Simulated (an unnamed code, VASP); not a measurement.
**MoS3: VASP beside the unnamed code**

```xyz
4
Lattice="4.5370 0.0000 0.0000 0.0000 4.5370 0.0000 0.0000 0.0000 4.5370" Properties=species:S:1:pos:R:3 pbc="T T T"
Mo    0.0000    0.0000    0.0000
S     0.0000    0.0000    2.2685
S     0.0000    2.2685    0.0000
S     2.2685    0.0000    0.0000
```

Alike in both runs: task single point; functional PBE; k mesh 4 × 4 × 4; occupations gaussian, width 0.1 eV; collinear spin; Hubbard terms Mo d U = 4.38 eV.

|  | VASP | unnamed code |
| --- | --- | --- |
| version | VASP 6.6.1 | unnamed code |
| potentials or method | VASP PAW PBE potentials, release 64 (Mo_sv, S) | scalar-relativistic, plane waves, PAW |
| plane-wave cutoff (eV) | 520 | 420 |
| valence electrons in the cell | 32 | 32 |

VASP gave:

```
gap on the k mesh at the Fermi level (eV) : none
pressure (GPa)                            : 11.2
net moment per atom (μB)                  : 0.00
```

Question: What did the unnamed code give for the same quantities?

Answer: gap on the k mesh at the Fermi level (eV): none; pressure (GPa): 10.0; net moment per atom (μB): 0.00.

The programs project onto different local orbitals, so the same U acts differently. A gap of «none» marks a metal or a gap that the smearing closes. The unnamed code warned: «filled_band_counts_differ_across_k_points».

The state reached can hang on the start; a lower one may exist.

Time and hardware:

|  | VASP | unnamed code |
| --- | --- | --- |
| wall time | not given | 3.2 s |
| run on | 1 core | 1 thread |
| processor | Intel Xeon Platinum 8259CL (Skylake/Cascade Lake) | Intel Xeon Platinum 8559C (Emerald Rapids) |
| launch command | `mpirun -np 1 vasp_std > vasp.out` | `dft run input.yaml --threads 1 --pin off --max-ram 2560MiB --backend cpu --events-out ev --progress --plain --runs-dir out` |

Each time is that of a single run on a host shared with other jobs, which can slow it. A run may also have computed things that aren't shown. The unnamed code was a development build.
